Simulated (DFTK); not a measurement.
Crystal: MgAl2C2.

```xyz
5
Lattice="3.3770 0.0000 0.0000 -1.6885 2.9246 0.0000 0.0000 0.0000 5.8170" Properties=species:S:1:pos:R:3 pbc="T T T"
Al    1.6885    0.9749    3.6222
Al    0.0000    1.9497    2.1948
Mg    0.0000    0.0000    0.0000
C     1.6885    0.9749    1.5438
C     0.0000    1.9497    4.2732
```

| Quantity | Value |
| --- | --- |
| Program | DFTK 0.8.2 |
| Task | single point |
| Functional | PBE |
| Potentials or basis | dojo.nc.sr.pbe.v0_4_1.standard.upf (PBE) |
| Cutoff | 1143 eV |
| k mesh | 9 × 9 × 5 |
| Occupations | fermi-dirac, width 0.05 eV |
| Spin | no spin polarisation |

On this cell: pressure 3.0 GPa; largest force 3.071 eV/Å; band gap on the k mesh 1.64 eV, indirect (least direct gap 2.58 eV).

The same run follows on a disturbed copy (atoms moved at random, drawn with an rms of 0.05 Å):

```xyz
5
Lattice="3.3770 0.0000 0.0000 -1.6885 2.9246 0.0000 0.0000 0.0000 5.8170" Properties=species:S:1:pos:R:3 pbc="T T T"
Al    1.6509    0.9017    3.6393
Al    0.0148    1.9026    2.1704
Mg    0.0441    0.0651    0.0315
C     1.6640    0.9846    1.5399
C    -0.0210    1.9217    4.2724
```

Q: What does the disturbed cell give?

A: The energy moves by -8.7 meV/atom; pressure 2.9 GPa; largest force 2.934 eV/Å; band gap on the k mesh 1.55 eV, indirect (least direct gap 2.59 eV).

Forces in eV/Å, atoms in the order of the input:
```
Al   0.468  0.756  2.796
Al  -0.678  0.480 -2.396
Mg  -0.159 -0.273 -0.280
C    0.422 -0.569  0.718
C   -0.054 -0.391 -0.844
```

Stress tensor (GPa, compression positive):
```
 3.55 -1.50  0.41
-1.50  3.87  1.18
 0.41  1.18  1.21
```

Caveats: an odd mesh through Γ misses points on the zone boundary, where band edges often lie; forces of over 1 eV/Å show positions far from the minimum, so gaps and moduli don't describe the material at rest (some runs).

Run times: of two timed runs behind this (PBE single point; inputs of 5 atoms), the shorter took 3.5 min of wall time and the longer 23 min, on one thread of Intel Xeon 6975P-C (Granite Rapids). Launch command: `julia --threads=1 run.jl`. The hosts were shared with other jobs.
